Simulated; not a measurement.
# Ga: substituted relatives

The task here is to estimate one member of a computed series from the others.

Method: DFT PBE, scalar-relativistic, plane waves, PAW.

2 further runs of the same task are left out: 2 set aside as unsound or not needed.

## Starting point

Symmetry: Cmce, No. 64, orthorhombic system. Conventional cell: a = 4.573 Å, b = 7.741 Å, c = 4.589 Å, α = 90.00°, β = 90.00°, γ = 90.00°. Ga (site symmetry m) is surrounded by 7 Ga at 2.54 to 2.81 Å.

As a file:

```
CELL_PARAMETERS angstrom
2.28651 -3.87036 0.00000
2.28651 3.87036 0.00000
0.00000 0.00000 4.58925
ATOMIC_POSITIONS crystal
Ga 0.65629 0.34371 0.41748
Ga 0.84371 0.15629 0.91748
Ga 0.34371 0.65629 0.58252
Ga 0.15629 0.84371 0.08252
```

It goes back to an entry of the Materials Project, which need not be the stable form.

This cell was relaxed beforehand with the same method: volume 20.31 Å³/atom, gap on the mesh none (metal).

Set-up of the first run:

The input, input.yaml:

```yaml
crystal:
  lattice:
    - [2.2615908648, -3.8281761037, 0.0]
    - [2.2615908648, 3.8281761037, 0.0]
    - [0.0, 0.0, 4.5392325497]
  atoms:
    - { symbol: Ge, position: [0.6562923084, 0.3437076916, 0.4174800566] }
    - { symbol: Ge, position: [0.8437076916, 0.1562923084, 0.9174800566] }
    - { symbol: Ge, position: [0.3437076916, 0.6562923084, 0.5825199434] }
    - { symbol: Ge, position: [0.1562923084, 0.8437076916, 0.0825199434] }
basis:
  ecutwfc: 420
kpoints:
  mp_grid: { grid: [6, 6, 4] }
hamiltonian:
  xc: pbe
scf:
  occupations: { method: gaussian, width: 0.1 }
output:
  forces: true
  stress: true
  eigenvalues: true
```

On the command line:

```sh
$ dft run input.yaml --threads 1 --pin off --max-ram 2560MiB --backend cpu --events-out ev --progress --plain --runs-dir out
```

Steps of the session up to this table: Probe: one point at the start (Ge); A loose first relaxation (Ge); Full relaxation (Ge).

One table of the session follows, with a row left open; its other results are not shown here.

It belongs to the step «The crystals compared». Lengths are those of the vectors of the cell that was run:

```
   swap  volume (Å³/atom)  a (Å)  b (Å)  c (Å)
   none             20.31  4.495  4.495  4.589
Ga → Cr             12.05  4.582  4.582  3.984
 Ga → V             13.94  4.966  4.966  2.865
Ga → Al             20.50  4.603  4.603  4.578
Ga → Ge                 ?      ?      ?      ?
```

Q: Estimate the row for Ga → Ge from the others.

The run gave: volume (Å³/atom): 21.46; a (Å): 4.884; b (Å): 4.884; c (Å): 4.072. In the column «volume (Å³/atom)» it is the highest.

Lengths are those of the computed cell. Rows of earlier swaps come from the sessions before.

Caveats from the session: Warnings in the runs' records: structure snapped to symmetry.

Run times: 8 of the runs behind this (inputs of 4 atoms) took 2.6 s to 2.2 min of wall time each (median 56 s), on one thread of Intel Xeon 6975P-C (Granite Rapids). Among them: PBE single point, 2.6 s; PBE cell relaxation (6 runs), 29 s to 2.2 min each. Each time covers all that its run computed. The hosts were shared with other jobs. The program was a development build.
